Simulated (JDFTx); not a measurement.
# NbNO (P2_1/c) in JDFTx: reference runs

Reference runs on NbNO: the cell as given.

Program: JDFTx 1.7.0 (patched build). These are calculated values, not measurements. Logs are shortened: lines on timing, memory, paths and dates and some standing lists are left out, and cuts for length are marked. The log counts tension as positive stress, the text compression.

### 1 Starting point

It takes space group P2_1/c (No. 14, monoclinic). The conventional cell has a = 4.970 Å, b = 5.033 Å, c = 5.193 Å, α = 90.00°, β = 100.23°, γ = 90.00°. Nb (site symmetry 1) is surrounded by 3 O at 1.99 to 2.14 Å and 4 N at 2.06 to 2.17 Å. Around O (site symmetry 1) lie 3 Nb at 1.99 to 2.14 Å. N (site symmetry 1) is surrounded by 4 Nb at 2.06 to 2.17 Å.

### 2 Single point, PBEsol

Input file NbNO.in:

```
lattice \
    9.3919388394     0.0000000000    -1.7428509520 \
    0.0000000000     9.5109915852     0.0000000000 \
    0.0000000000     0.0000000000     9.6573425391
coords-type Lattice
ion Nb     0.2911000000     0.4528000000     0.7151000000 1
ion Nb     0.7089000000     0.9528000000     0.7849000000 1
ion Nb     0.7089000000     0.5472000000     0.2849000000 1
ion Nb     0.2911000000     0.0472000000     0.2151000000 1
ion O      0.0636000000     0.1756000000     0.8476000000 1
ion O      0.9364000000     0.6756000000     0.6524000000 1
ion O      0.9364000000     0.8244000000     0.1524000000 1
ion O      0.0636000000     0.3244000000     0.3476000000 1
ion N      0.4402000000     0.7454000000     0.9782000000 1
ion N      0.5598000000     0.2454000000     0.5218000000 1
ion N      0.5598000000     0.2546000000     0.0218000000 1
ion N      0.4402000000     0.7546000000     0.4782000000 1

ion-species pseudo/Nb.upf
ion-species pseudo/O.upf
ion-species pseudo/N.upf
elec-cutoff 42 336
elec-ex-corr gga-PBEsol
kpoint-folding 6 5 5
elec-smearing Fermi 0.0018374661
elec-n-bands 60
electronic-SCF nIterations 100 energyDiffThreshold 1e-09
electronic-minimize nIterations 30 energyDiffThreshold 1e-7
converge-empty-states yes
forces-output-coords Cartesian

dump-name run.$VAR
dump End Ecomponents EigStats BandEigs Kpoints Forces Stress
```

Potentials or basis: PseudoDojo-SR-PBEsol-0.4.1-standard with smoothed tails.

The run is started by

```sh
jdftx -c 1 -i NbNO.in -o NbNO.out
```

What it wrote:

```text
*************** JDFTx 1.7.0 (patched build) ***************

Input parsed successfully to the following command list (including defaults):
[... the input with its defaults ...]

---------- Setting up symmetries ----------

Found 4 point-group symmetries of the bravais lattice
Found 4 space-group symmetries with basis
Applied RMS atom displacement 9.67641e-17 bohrs to make symmetries exact.

---------- Initializing the Grid ----------
R =
[      9.39194            0     -1.74285  ]
[            0      9.51099            0  ]
[            0            0      9.65734  ]
unit cell volume = 862.658
G =
[   0.668998         -0   0.120733  ]
[          0   0.660624         -0  ]
[          0          0   0.650612  ]
Minimum fftbox size, Smin = [  80  80  84  ]
Chosen fftbox size, S = [  80  80  84  ]

---------- Initializing tighter grid for wavefunction operations ----------
R =
[      9.39194            0     -1.74285  ]
[            0      9.51099            0  ]
[            0            0      9.65734  ]
unit cell volume = 862.658
G =
[   0.668998         -0   0.120733  ]
[          0   0.660624         -0  ]
[          0          0   0.650612  ]
Minimum fftbox size, Smin = [  56  56  60  ]
Chosen fftbox size, S = [  56  56  60  ]

---------- Exchange Correlation functional ----------
Initalized PBEsol GGA exchange.
Initalized PBEsol GGA correlation.

---------- Setting up pseudopotentials ----------
Width of ionic core gaussian charges (only for fluid interactions / plotting) set to 0

Reading pseudopotential file 'pseudo/Nb.upf':
  'Nb' pseudopotential, 'PBESOL' functional
  Generated using ONCVPSP code by D. R. Hamann
  13 valence electrons, 4 orbitals, 6 projectors, 1001 radial grid points, with lMax = 2
    4S    l: 0   occupation:  2.0   eigenvalue: -2.144371
    4P    l: 1   occupation:  6.0   eigenvalue: -1.267571
    4D    l: 2   occupation:  4.0   eigenvalue: -0.112300
    5S    l: 0   occupation:  1.0   eigenvalue: -0.147497
  Core radius for overlap checks: 1.37 bohrs.

Reading pseudopotential file 'pseudo/O.upf':
  'O' pseudopotential, 'PBESOL' functional
  Generated using ONCVPSP code by D. R. Hamann
  6 valence electrons, 2 orbitals, 5 projectors, 936 radial grid points, with lMax = 2
    2S    l: 0   occupation:  2.0   eigenvalue: -0.874950
    2P    l: 1   occupation:  4.0   eigenvalue: -0.329796
  Core radius for overlap checks: 1.39 bohrs.

Reading pseudopotential file 'pseudo/N.upf':
  'N' pseudopotential, 'PBESOL' functional
  Generated using ONCVPSP code by D. R. Hamann
  5 valence electrons, 2 orbitals, 4 projectors, 1001 radial grid points, with lMax = 1
    2S    l: 0   occupation:  2.0   eigenvalue: -0.678237
    2P    l: 1   occupation:  3.0   eigenvalue: -0.258576
  Core radius for overlap checks: 1.31 bohrs.

Initialized 3 species with 12 total atoms.

[... 43 lines left out ...]
	FillingsUpdate:  mu: +0.507581478  nElectrons: 96.000000
SCF: Cycle:  4   F: -334.135123539989706   dF: -2.268e-04   |Residual|: 4.478e-03   |deigs|: 1.028e-03
	FillingsUpdate:  mu: +0.507901429  nElectrons: 96.000000
SCF: Cycle:  5   F: -334.135139581491728   dF: -1.604e-05   |Residual|: 1.786e-03   |deigs|: 2.872e-04
	FillingsUpdate:  mu: +0.507945976  nElectrons: 96.000000
SCF: Cycle:  6   F: -334.135144932009041   dF: -5.351e-06   |Residual|: 6.858e-04   |deigs|: 1.208e-04
	FillingsUpdate:  mu: +0.507960316  nElectrons: 96.000000
SCF: Cycle:  7   F: -334.135146164062348   dF: -1.232e-06   |Residual|: 1.507e-04   |deigs|: 2.432e-05
[... 15 lines left out ...]
SCF: Cycle: 15   F: -334.135147486857875   dF: -1.452e-08   |Residual|: 3.744e-06   |deigs|: 2.297e-06
	FillingsUpdate:  mu: +0.507970354  nElectrons: 96.000000
SCF: Cycle: 16   F: -334.135147496951504   dF: -1.009e-08   |Residual|: 2.177e-06   |deigs|: 1.961e-06
	FillingsUpdate:  mu: +0.507970299  nElectrons: 96.000000
SCF: Cycle: 17   F: -334.135147502506243   dF: -5.555e-09   |Residual|: 1.078e-06   |deigs|: 1.543e-06
	FillingsUpdate:  mu: +0.507970319  nElectrons: 96.000000
SCF: Cycle: 18   F: -334.135147507817067   dF: -5.311e-09   |Residual|: 4.292e-06   |deigs|: 2.602e-06
	FillingsUpdate:  mu: +0.507970337  nElectrons: 96.000000
SCF: Cycle: 19   F: -334.135147509858996   dF: -2.042e-09   |Residual|: 7.287e-06   |deigs|: 1.572e-06
	FillingsUpdate:  mu: +0.507970345  nElectrons: 96.000000
SCF: Cycle: 20   F: -334.135147511725847   dF: -1.867e-09   |Residual|: 9.661e-06   |deigs|: 2.580e-06
	FillingsUpdate:  mu: +0.507970351  nElectrons: 96.000000
SCF: Cycle: 21   F: -334.135147512523702   dF: -7.979e-10   |Residual|: 1.118e-05   |deigs|: 1.611e-06
	FillingsUpdate:  mu: +0.507970334  nElectrons: 96.000000
SCF: Cycle: 22   F: -334.135147513314905   dF: -7.912e-10   |Residual|: 1.103e-05   |deigs|: 2.865e-06
SCF: Converged (|Delta E|<1.000000e-09 for 2 iters).

Setting wave functions to eigenvectors of Hamiltonian
Converging empty states (this may take a while):
EmptyStates: None of the convergence criteria satisfied.
|deigs|: 7.720e-05

# Stress tensor in Cartesian coordinates [Eh/a0^3]:
[  6.12323e-05            0 -1.70909e-05  ]
[            0  0.000105438            0  ]
[ -1.70909e-05            0  0.000108328  ]

# Ionic positions in lattice coordinates:
ion Nb   0.291100000000000   0.452800000000000   0.715100000000000 1
ion Nb   0.708900000000000   0.952800000000000   0.784900000000000 1
ion Nb   0.708900000000000   0.547200000000000   0.284900000000000 1
ion Nb   0.291100000000000   0.047200000000000   0.215100000000000 1
ion O   0.063600000000000   0.175600000000000   0.847600000000000 1
ion O   0.936400000000000   0.675600000000000   0.652400000000000 1
ion O   0.936400000000000   0.824400000000000   0.152400000000000 1
ion O   0.063600000000000   0.324400000000000   0.347600000000000 1
ion N   0.440200000000000   0.745400000000000   0.978200000000000 1
ion N   0.559800000000000   0.245400000000000   0.521800000000000 1
ion N   0.559800000000000   0.254600000000000   0.021800000000000 1
ion N   0.440200000000000   0.754600000000000   0.478200000000000 1

# Forces in Cartesian coordinates:
force Nb   0.011629190210135  -0.000684316785175   0.006964347124946 1
force Nb  -0.011629190210135  -0.000684316785175  -0.006964347124946 1
force Nb  -0.011629190210135   0.000684316785175  -0.006964347124946 1
force Nb   0.011629190210135   0.000684316785175   0.006964347124946 1
force O  -0.003310259119252  -0.001001992747726  -0.000562533146507 1
force O   0.003310259119252  -0.001001992747726   0.000562533146507 1
force O   0.003310259119252   0.001001992747726   0.000562533146507 1
force O  -0.003310259119252   0.001001992747726  -0.000562533146507 1
force N   0.001945460110900  -0.002474913265518  -0.000313748039312 1
force N  -0.001945460110900  -0.002474913265518   0.000313748039312 1
force N  -0.001945460110900   0.002474913265518   0.000313748039312 1
force N   0.001945460110900   0.002474913265518  -0.000313748039312 1

# Energy components:
   Eewald =     -277.7315848192749286
       EH =       57.6699716406514185
     Eloc =     -217.2394786476838533
      Enl =       17.1231976235638079
      Exc =      -80.4807970524794314
 Exc_core =       22.6535282268786524
       KE =      143.8700155157272889
-------------------------------------
     Etot =     -334.1351475126170385
       TS =        0.0000000006978624
-------------------------------------
        F =     -334.1351475133149052

IonicMinimize: Iter:   0  F: -334.135147513314905  |grad|_K:  4.790e-03
IonicMinimize: None of the convergence criteria satisfied after 0 iterations.

#--- Lowdin population analysis ---
# oxidation-state Nb +1.326 +1.326 +1.326 +1.326
# oxidation-state O -0.580 -0.580 -0.580 -0.580
# oxidation-state N -0.644 -0.644 -0.644 -0.644

Dumping 'run.eigStats' ...
	eMin: -1.545135 at state 0 ( [ +0.000000 +0.000000 +0.000000 ] spin 0 )
	HOMO: +0.478895 at state 3 ( [ +0.000000 +0.200000 +0.000000 ] spin 0 )
	mu  : +0.507970
	LUMO: +0.534369 at state 39 ( [ +0.500000 +0.000000 +0.000000 ] spin 0 )
	eMax: +0.691031 at state 45 ( [ +0.500000 +0.400000 +0.000000 ] spin 0 )
	HOMO-LUMO gap: +0.055474
	Optical gap  : +0.060932 at state 0 ( [ +0.000000 +0.000000 +0.000000 ] spin 0 )
WARNING: the last solve of the electrons (or of bands or displaced states from it) ended unconverged.
Done!
[note: mu as printed may lie anywhere between the filled and the empty levels]
```

Run time: 16 min. Hardware: 1 thread of AMD EPYC 9R45 (Zen 5), shared host; peak memory 1.9 GiB.

What came out:

```
Free energy            : -9092.2806 eV
Pressure               : -2.7 GPa
Largest force          : 0.698 eV/Å
Band gap on the k mesh : 1.51 eV, indirect (least direct gap 1.66 eV)
Loewdin charges        : Nb +1.33; O -0.58; N -0.64 e
```

Forces on the atoms (eV/Å):
```
Nb   0.598 -0.035  0.358
Nb  -0.598 -0.035 -0.358
Nb  -0.598  0.035 -0.358
Nb   0.598  0.035  0.358
O   -0.170 -0.052 -0.029
O    0.170 -0.052  0.029
O    0.170  0.052  0.029
O   -0.170  0.052 -0.029
N    0.100 -0.127 -0.016
N   -0.100 -0.127  0.016
N   -0.100  0.127  0.016
N    0.100  0.127 -0.016
```

Levels at points of the mesh, in eV from the valence-band top:
| k point | band 44 | band 45 | band 46 | band 47 | band 48 | band 49 | band 50 | band 51 | band 52 | band 53 |
| --- | --- | --- | --- | --- | --- | --- | --- | --- | --- | --- |
| (0.00, 0.00, 0.00) | -1.01 | -0.89 | -0.80 | -0.44 | -0.01 | 1.65 | 1.99 | 2.44 | 2.70 | 3.12 |
| (0.50, 0.00, 0.00) | -1.18 | -1.17 | -0.68 | -0.60 | -0.31 | 1.51 | 2.12 | 2.50 | 2.86 | 2.92 |

Caveat: the empty levels aren't tightly converged; an odd mesh through Γ misses points on the zone boundary, where band edges often lie.
